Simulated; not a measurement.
**SnS: the effect of functional**

The system is SnS.

```
Sn S
1.0
     0.00000    2.90000    2.90000
     2.90000    0.00000    2.90000
     2.90000    2.90000    0.00000
Sn S
1 1
Direct
  0.50000 0.50000 0.50000
  0.00000 0.00000 0.00000
```

Measurements of this composition are mostly on another form, of space group No. 62.

Alike in all runs:

- Program: an electronic-structure code
- Task: single point
- Potentials or basis: all-electron PAW datasets made for the crystal
- k mesh: 6 × 6 × 6
- Occupations: fermi-dirac, width 0.05 eV
- Spin: no spin polarisation

```tsv
functional	cutoff	gap on the mesh (eV)	pressure (GPa)
PBE	260 eV (chosen from the basis error)	0.63	0.9
HSE06	290 eV (chosen from the basis error)	?	?
PBE0	290 eV (chosen from the basis error)	0.67	-0.1
```

**Question.** What does the run with functional HSE06 give?

**Answer.** gap on the mesh 0.45 eV; pressure -0.2 GPa.

Caveats: spin-orbit coupling is left out, which moves the levels of the heavy elements.

A k mesh can miss the band edges.

Wall time of the runs with 2 atoms in the input: PBE single point, 2.5 s; HSE06 single point, 1.9 min; PBE0 single point, 2 min. They ran on one thread of Arm Neoverse V2. This isn't a like-for-like benchmark. The hosts were shared, so the times are rough. The program was a development build.
